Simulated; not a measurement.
# Calculated ¹¹³In NMR of the central transition for RbInP2O7

Cell: a refined structure from the COD, ions relaxed with PBE at fixed cell.

Space group P2_1/c (No. 14); a = 7.5523, b = 10.4201, c = 8.5026 Å, β = 105.43°.

```csv
site,Wyckoff,site symmetry,x,y,z
Rb,4e,1,0.3151,0.1873,0.4502
In,4e,1,0.7350,0.0984,0.2592
P9,4e,1,0.6349,0.0961,0.8263
P13,4e,1,0.9427,0.1384,0.6908
O17,4e,1,0.5162,0.9929,0.7189
O21,4e,1,0.8455,0.0694,0.8188
O25,4e,1,0.9569,0.2828,0.7290
O29,4e,1,0.5760,0.2292,0.7525
O33,4e,1,0.1396,0.0862,0.7332
O37,4e,1,0.8247,0.1014,0.5224
O41,4e,1,0.6356,0.0882,0.0030
```

One atom of each set is listed.

Computed with an electronic-structure code: DFT, PBE, plane waves and PAW, scalar-relativistic, 420 eV cutoff, Γ-centred 3×2×3 k-points, Fermi–Dirac smearing 0.02 eV.

¹¹³In has I = 9/2 and Q = 761.0 mb (Pyykkö 2018); at 21.1 T its Larmor frequency is ν₀ = 197.6 MHz (from the bare nuclear moment; shielding lowers the observed one by a per cent or two). Only the quadrupole interaction is simulated: positions count from each site's isotropic chemical shift, and shift anisotropy, dipolar and J coupling are left out.

Simulated pattern of one In site (static powder, Gaussian broadening 3 kHz):

```
offset (kHz)  height
       -73.8       0
       -70.9       0
       -67.9      15
       -64.9      45
       -61.9      51
       -59.0      54
       -56.0      57
       -53.0      61
       -50.0      66
       -47.0      74
       -44.1      91
       -41.1     100
       -38.1      79
       -35.1      69
       -32.1      63
       -29.2      59
       -26.2      56
       -23.2      54
       -20.2      53
       -17.3      52
       -14.3      51
       -11.3      50
        -8.3      50
        -5.3      50
        -2.4      50
         0.6      45
         3.6      40
         6.6      41
         9.5      43
        12.5      46
        15.5      50
        18.5      56
        21.5      67
        24.4      93
        27.4      91
        30.4      61
        33.4      47
        36.3      15
        39.3       0
        42.3       0
```

**Question.** Which |C_Q| and η does the pattern imply?

**Answer.** The pattern spans 103 kHz before broadening and its centre of gravity is at -16.6 kHz, which fixes P_Q; the places of the horns and steps fix η. That gives P_Q = 48.7 MHz, |C_Q| = 48.2 MHz and η = 0.23. The sign of C_Q can't be read from the pattern.

Without spin–orbit coupling (the program notes it for In) the gradients can shift by some per cent, and by up to a factor of two, as the program warns.

The relaxation (9 steps) took 3.9 min of wall time (15 min of CPU time) and 3.1 GiB at its peak, on 4 threads of Arm Neoverse V1 (aarch64; 8 cores open to the job, memory cap 8.0 GiB, no GPU), a shared host with a load of 0.3 a core.
